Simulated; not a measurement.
Crystal: Bi.

```xyz
2
Lattice="3.2384 0.0000 0.0000 0.0000 3.2216 0.0000 -0.0805 0.0000 6.4439" Properties=species:S:1:pos:R:3 pbc="T T T"
Bi    1.7022    0.0000    4.8302
Bi    1.4558    0.0000    1.6137
```

This isn't the form of Bi at room conditions, which is rhombohedral.

Base run:

| Property | Result |
| --- | --- |
| Program | unnamed code |
| Functional | PBEsol |
| Potentials or basis | all-electron LAPW, scalar-relativistic |
| Cutoff | 188 eV |
| Density cutoff | 754 eV |
| Basis error allowed | 0.001 eV/atom |
| k mesh | 8 × 8 × 4 |
| Occupations | fermi-dirac, width 0.05 eV |
| Spin | no spin polarisation |

Its results: pressure -0.4 GPa; largest force 0.013 eV/Å.

Question: The run is repeated on the same cell with these changes: functional from PBEsol to r2SCAN. What comes out?

Answer: Pressure 1.1 GPa; largest force 0.026 eV/Å.

Not every run made on this cell is shown here.

Wall times with 2 atoms in the input: r2SCAN band structure, 49 s on one thread of Arm Neoverse V1; PBEsol band structure, 1.8 min on one thread of Intel Xeon at 2.5 GHz (Skylake/Cascade Lake). This isn't a like-for-like benchmark. The hosts were shared, and the program was a development build.
